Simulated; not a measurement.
Density of states of a Ge₄Pt₃ cell (a crystal with Pt atoms taken out, relaxed), per eV and atom, broadened by Gaussian smearing of width 0.1 eV and averaged over bins of 0.4 eV, from 8 eV under the Fermi level at most up to where the solved bands end.

Theory: DFT PBEsol, scalar-relativistic, plane waves, PAW.

Cutoff 420 eV; k points 6×6×6 on the computed 14-atom cell (Γ-centred); Gaussian smearing, width 0.10 eV; no spin polarisation.

```
CELL_PARAMETERS angstrom
5.49974 -3.65609 0.04033
-5.50027 -3.65692 0.04034
0.00027 3.72290 -6.19074
ATOMIC_POSITIONS crystal
Ge 0.20537 0.98077 0.43070
Ge 0.68191 0.50955 0.40805
Ge 0.26003 0.93206 0.90811
Ge 0.73085 0.45558 0.93083
Ge 0.26724 0.56887 0.09213
Ge 0.75813 0.05839 0.08867
Ge 0.31896 0.51713 0.59207
Ge 0.80841 0.00844 0.58900
Pt 0.27243 0.25722 0.79210
Pt 0.77505 0.78228 0.80626
Pt 0.00734 0.52243 0.29211
Pt 0.53225 0.02487 0.30631
Pt 0.96597 0.46959 0.70010
Pt 0.21941 0.21577 0.19994
```

```csv
E − E_F (eV),total,Pt 5d,Ge 4p,Ge 4s,Pt 6s
-7.85,0.001,0.000,0.000,0.001,0.000
-7.45,0.000,0.000,0.000,0.000,0.000
-7.05,0.052,0.019,0.021,0.003,0.008
-6.65,0.324,0.130,0.128,0.018,0.043
-6.25,0.604,0.286,0.227,0.026,0.057
-5.85,0.757,0.421,0.263,0.023,0.042
-5.45,0.945,0.637,0.252,0.020,0.028
-5.05,1.351,1.036,0.257,0.024,0.024
-4.65,1.177,0.924,0.202,0.019,0.021
-4.25,1.030,0.810,0.161,0.025,0.024
-3.85,1.128,0.912,0.152,0.033,0.020
-3.45,1.341,1.106,0.165,0.035,0.021
-3.05,1.262,1.020,0.165,0.034,0.028
-2.65,0.893,0.678,0.141,0.033,0.027
-2.25,0.535,0.313,0.149,0.041,0.018
-1.85,0.497,0.236,0.186,0.044,0.015
-1.45,0.481,0.180,0.226,0.041,0.015
-1.05,0.407,0.129,0.220,0.031,0.010
-0.65,0.393,0.133,0.198,0.038,0.011
-0.25,0.365,0.118,0.186,0.041,0.009
0.15,0.270,0.080,0.138,0.036,0.007
0.55,0.330,0.093,0.164,0.051,0.011
0.95,0.387,0.099,0.204,0.057,0.014
1.35,0.417,0.096,0.234,0.056,0.016
```

The columns after the total are the largest Löwdin projections on the valence shells of the potentials, so they needn't add up, and the weight of a shell that a potential lacks goes to other orbitals. The cell has no gap on the mesh.

Spin-orbit coupling is left out, which matters for the bands of heavy elements.

Cost: 2 runs of about 17 core-minutes in all (earlier runs that led there not counted), on Arm Neoverse V1 (shared hosts).